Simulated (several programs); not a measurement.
# Many methods on one cell: SrCd₂As₂ (P-3m1)

SrCd₂As₂ (P-3m1) from a database structure, relaxed with r2SCAN in the unnamed code, was computed with several methods. Space group P-3m1 (No. 164), trigonal; a = 4.478 Å, c = 7.448 Å in the conventional setting, 25.87 Å³ an atom. Sr is surrounded by 6 As at 3.19 Å; Cd is surrounded by 4 As at 2.73–2.84 Å; As is surrounded by 4 Cd at 2.73–2.84 Å and 3 Sr at 3.19 Å. The values are computed, spin-unpolarised, and not measurements.

```cif
data_structure
_symmetry_space_group_name_H-M 'P-3m1'
_symmetry_Int_Tables_number 164
_cell_length_a 4.4778
_cell_length_b 4.4778
_cell_length_c 7.4483
_cell_angle_alpha 90.000
_cell_angle_beta 90.000
_cell_angle_gamma 120.000
_cell_volume 129.34
loop_
_atom_site_label
_atom_site_type_symbol
_atom_site_symmetry_multiplicity
_atom_site_Wyckoff_symbol
_atom_site_fract_x
_atom_site_fract_y
_atom_site_fract_z
_atom_site_occupancy
Sr1 Sr 1 a 0.00000 0.00000 0.00000 1
Cd1 Cd 2 d 0.33333 0.66667 0.63193 1
As1 As 2 d 0.66667 0.33333 0.74882 1
```

Gaps and times are for a single point on this cell; volume and bulk modulus come from each method's own relaxation or energy curve at fixed shape, which is too stiff where a cell has free coordinates or axes. Times are rough, from shared hosts (Arm Neoverse V2), and each method has its own mesh and cell size. A dagger marks a closed or tiny gap in a crystal that DFT finds insulating: a failure of the method or a wrong SCF state. A double dagger marks a value from a curve with shape and coordinates held. PM7 (MOPAC): levels, charges or heat of formation failed a check of plausibility, so no values are given. A star marks a curve whose lowest point is an end point. PM6 (MOPAC), PM7 (MOPAC), GFN1-xTB (tblite), GFN2-xTB (tblite) treat a cluster of cells at its zone centre, which samples few k points: where these miss a band edge, the gap comes out too large for that reason alone. Gaps from k meshes are read at a limited set of points (mesh, symmetry points, PBE's band edges), so each method's own least gap may be somewhat smaller. xTB and the PM methods were fitted mostly to molecules, and can miss a solid's gap by electronvolts. Minimal bases can be far off for gaps. Times of the plane-wave rungs are withheld (a dash), since they come from other jobs, hosts and meshes; the meshes of hybrids and Hartree-Fock don't converge their gaps to the digits shown. GLLB-SC's gap includes the derivative discontinuity. d marks a direct gap, i an indirect one (no mark: not told apart), a dash a value that wasn't computed or didn't pass its checks.

```json
{"method": "PBEsol", "kind": "semilocal", "gap (eV)": "–", "own volume (Å³/atom)": "24.98", "bulk modulus (GPa)": "–", "atoms computed": "5", "processor time": "–"}
{"method": "light PBE (260 eV, its own mesh)", "kind": "light plane-wave", "gap (eV)": "0.18 d", "own volume (Å³/atom)": "–", "bulk modulus (GPa)": "–", "atoms computed": "5", "processor time": "2.8 s"}
{"method": "GFN1-xTB (tblite)", "kind": "tight binding", "gap (eV)": "0.23†", "own volume (Å³/atom)": "–", "bulk modulus (GPa)": "–", "atoms computed": "cluster", "processor time": "–"}
{"method": "PBE", "kind": "semilocal", "gap (eV)": "0.18 d", "own volume (Å³/atom)": "26.43", "bulk modulus (GPa)": "50‡", "atoms computed": "5", "processor time": "–"}
{"method": "GFN2-xTB (tblite)", "kind": "tight binding", "gap (eV)": "0.00†", "own volume (Å³/atom)": "–", "bulk modulus (GPa)": "–", "atoms computed": "cluster", "processor time": "–"}
{"method": "PBE/SZV (CP2K)", "kind": "small basis", "gap (eV)": "0.05 d", "own volume (Å³/atom)": "28.27*‡", "bulk modulus (GPa)": "–", "atoms computed": "5", "processor time": "–"}
{"method": "LDA", "kind": "semilocal", "gap (eV)": "0", "own volume (Å³/atom)": "24.05", "bulk modulus (GPa)": "–", "atoms computed": "5", "processor time": "–"}
{"method": "PM7 (MOPAC)", "kind": "semi-empirical", "gap (eV)": "–", "own volume (Å³/atom)": "–", "bulk modulus (GPa)": "–", "atoms computed": "cluster", "processor time": "–"}
{"method": "r2SCAN", "kind": "semilocal", "gap (eV)": "0.67 d", "own volume (Å³/atom)": "25.87", "bulk modulus (GPa)": "56‡", "atoms computed": "5", "processor time": "–"}
{"method": "PBE/DZVP (CP2K)", "kind": "small basis", "gap (eV)": "0.20 d", "own volume (Å³/atom)": "26.80‡", "bulk modulus (GPa)": "49‡", "atoms computed": "5", "processor time": "–"}
{"method": "GLLB-SC (GPAW)", "kind": "model potential", "gap (eV)": "0.76", "own volume (Å³/atom)": "–", "bulk modulus (GPa)": "–", "atoms computed": "5", "processor time": "–"}
{"method": "PBE+SOC", "kind": "semilocal", "gap (eV)": "0.08 d", "own volume (Å³/atom)": "–", "bulk modulus (GPa)": "–", "atoms computed": "5", "processor time": "–"}
{"method": "PM6 (MOPAC)", "kind": "semi-empirical", "gap (eV)": "2.73", "own volume (Å³/atom)": "–", "bulk modulus (GPa)": "–", "atoms computed": "cluster", "processor time": "–"}
{"method": "HSE06", "kind": "hybrid", "gap (eV)": "0.87 d", "own volume (Å³/atom)": "–", "bulk modulus (GPa)": "–", "atoms computed": "5", "processor time": "–"}
{"method": "PBE0", "kind": "hybrid", "gap (eV)": "1.43 d", "own volume (Å³/atom)": "–", "bulk modulus (GPa)": "–", "atoms computed": "5", "processor time": "–"}
{"method": "r2SCAN0", "kind": "hybrid", "gap (eV)": "1.75 d", "own volume (Å³/atom)": "–", "bulk modulus (GPa)": "–", "atoms computed": "5", "processor time": "–"}
```

Against HSE06 (0.87 eV) and with closed or daggered gaps left aside, the nearest gap at the points sampled is that of GLLB-SC (GPAW) (-0.11 eV) and the farthest that of PM6 (MOPAC) (+1.86 eV). HSE06 is only a yardstick of convenience, and nearness to it can be luck.

Volumes against r2SCAN's: PBEsol -3.4 %, PBE +2.2 %, LDA -7.0 %.

Only the rows marked +SOC include spin-orbit coupling.
